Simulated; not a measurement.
YbSe:

```
Yb Se
1.0
     0.00000    2.93350    2.93350
     2.93350    0.00000    2.93350
     2.93350    2.93350    0.00000
Yb Se
1 1
Direct
  0.00000 0.00000 0.00000
  0.50000 0.50000 0.50000
```

Base run:

| Item | Value |
| --- | --- |
| Program | unnamed code |
| Functional | PBE |
| Potentials or basis | built-in PAW |
| Cutoff | 420 eV (not typed: the program's choice for these potentials) |
| k mesh | 7 × 7 × 7 |
| Occupations | fermi-dirac, width 0.05 eV |
| Spin | collinear spin, ferromagnetic start |
| Starting moments | [1.0, 0.0] μB |
| Fixed moment | 1 μB |

Its results: pressure -1.8 GPa; site moments Yb +0.62; Se +0.05 μB.

Problem. The run is repeated on the same cell with these changes: fixed moment from 1 μB to 0.5 μB; moments at the start from [1.0, 0.0] to [0.5, 0.0]. What comes out?

Solution. Pressure -0.8 GPa; site moments Yb +0.32; Se +0.01 μB.

Caveats: the total moment is fixed, so each spin has its own Fermi level; the thresholds are loose for stress.

Of two timed runs behind this (PBE single point; inputs of 2 atoms), the shorter needed 2.1 s of wall time and the longer 2.9 s, on 2 threads of Arm Neoverse V2. The hosts were shared, so the times are rough. The program was a development build.
